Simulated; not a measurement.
Input and command of a calculation (plane waves; scalar-relativistic PAW potentials unless the input names others):

```yaml
crystal:
  lattice:
    - [0.0, 2.1827099855, 2.1827099855]
    - [2.1664615241, 0.0162484614, 2.1664615241]
    - [2.1664615241, 2.1664615241, 0.0162484614]
  atoms:
    - { symbol: Ti, position: [0.0, 0.0, 0.0] }
    - { symbol: C, position: [0.5, 0.5, 0.5] }
basis:
  ecutwfc: "80 eV"
kpoints:
  mp_grid: { grid: [24, 24, 24] }
hamiltonian:
  xc: pbe
scf:
  occupations: { method: gaussian, width: 0.15 }
  max_iter: 60
output:
  forces: true
  eigenvalues: true
  stress: true
```

```bash
dft run input.yaml --threads 1 --pin off --max-ram 2560MiB --backend cpu --events-out ev --progress --plain --runs-dir out
```

Abridged log:
```
Pseudopotentials: kind: paw
Pseudopotential: Ti, paw, valence charge 12, recommended cutoff 420 eV (normal)
Pseudopotential: C, paw, valence charge 4, recommended cutoff 420 eV (normal)
Functional definition: PBE
Crystal: 2 atoms, lattice volume = 20.336 Å³
Basis set: ecut = 80 eV, 27 PW (Γ), exchange–correlation on 20×18×18 points (8 copies of the dense FFT grid, shifted against one another)
Bands: 12, of which v1, the nominal top of the filled ones, is band 8 counted from 1 (7 counted from 0)
Symmetry: 8 space group operations
Space group: Immm (ITA 71), of the structure as read, at distance tolerance 2.7e-5 Å
k-points: 1963 of 13824
Initial density: superposition of atomic densities (neutral atoms: chi_scale 0, normalization atom), corrected by the library's trained network
Initial wavefunctions: pseudopotential atomic-orbital guess
Functional: x = pbe(κ = 0.804, μ = 0.21951497), c = pbe(β = 0.06672455)
SCF iter   1: F=—  HF=-2644.673370 eV  |F-HF|=—  |Δ(HF+E_count)|=         —  Δρ=6.40e-1  dr2=6.18e1  ethr=1.77e-3  ⟨swp⟩=1.0  Hψ=64888  notcnv=0
SCF iter   2: F=—  HF=-2615.227303 eV  |F-HF|=—  |Δ(HF+E_count)|=    2.94e1  Δρ=4.07e-1  dr2=2.70e1  ethr=1.77e-3  ⟨swp⟩=2.0  Hψ=62834  notcnv=0  defer=14
SCF iter   3: F=—  HF=-2594.086869 eV  |F-HF|=—  |Δ(HF+E_count)|=    2.11e1  Δρ=3.59e-2  dr2=2.29e-1  ethr=1.77e-3  ⟨swp⟩=3.6  Hψ=70185  notcnv=0  defer=14
SCF iter   4: F=—  HF=-2594.115273 eV  |F-HF|=—  |Δ(HF+E_count)|=   2.84e-2  Δρ=5.13e-3  dr2=4.79e-3  ethr=1.43e-3  ⟨swp⟩=1.7  Hψ=38998  notcnv=0  defer=14
SCF iter   5: F=—  HF=-2594.114348 eV  |F-HF|=—  |Δ(HF+E_count)|=   9.24e-4  Δρ=7.61e-4  dr2=6.63e-5  ethr=2.99e-5  ⟨swp⟩=2.5  Hψ=36487  notcnv=0  defer=14
SCF iter   6: F=—  HF=-2594.111720 eV  |F-HF|=—  |Δ(HF+E_count)|=   2.63e-3  Δρ=6.76e-5  dr2=8.10e-7  ethr=4.14e-7  ⟨swp⟩=1.7  Hψ=27522  notcnv=0  defer=14
SCF iter   7: F=-2594.111720 eV  HF=-2594.111720 eV  |F-HF|=1.37e-10  |Δ(HF+E_count)|=   1.72e-7  Δρ=1.35e-5  dr2=1.78e-8  ethr=6.25e-10  ⟨swp⟩=5.1  Hψ=102754  notcnv=0
the search or the solves at the SCF's close seem to have found levels that the self-consistency loop had missed (the run counts 1). By its estimate they hold under 1e-12 electrons; where the run keeps them, the occupations were computed again with them
SCF 1 converged in 7 iterations: F = -2594.111720 eV  dr2 = 1.78e-8
SCF converged after 7 iterations
Free energy (F): -2594.111720 eV
Harris-Foulkes:  -2594.111720 eV  (|F-HF|=1.37e-10)
Internal energy: -2594.107240 eV  (E = F + TS)
E sigma→0 (E₀):  -2594.109480 eV
Entropy (-TS):   -0.004480 eV (-2.240 meV/atom)
Fermi energy:    20.117751 eV
--- Forces (eV/Å), atoms counted from 1 ---
  atom   1  Ti     0.00000000     0.00000000     0.00000000
  atom   2  C      0.00000000     0.00000000     0.00000000
--- Stress (GPa, compression-positive) ---
       -2.996835       0.000000       0.000000
        0.000000      -5.121788      -6.578246
        0.000000      -6.578246      -5.121788
  P = ⅓ Tr σ = -4.4135 GPa (-44.135 kbar)
```

What should be changed?

The fault is a cutoff far too low (basis.ecutwfc: 420 → "80 eV", the first being the value of the sound run). Setting it back cures it. The log, from which this was withheld above, says: «Warning: basis.ecutwfc = 80 eV is below the records' recommended 420 eV, and the density's cutoff is lower with it unless basis.ecutrho_ratio is high enough to keep the records' density cutoff: compare with a run at a higher cutoff» The run converged all the same, with an energy at zero smearing 79.1 eV/atom above the reference's, pressure -4.41 GPa, largest force 0.000 eV/Å, no gap on the mesh, so convergence alone doesn't show that an input is right. A reference run from the same start on usual settings converged with pressure 0.03 GPa, largest force 0.000 eV/Å, no gap on the mesh.

Time: 4.9 s on 1 thread of Intel(R) Xeon(R) 6975P-C (Granite Rapids), with other jobs on the host, peak memory 0.49 GiB.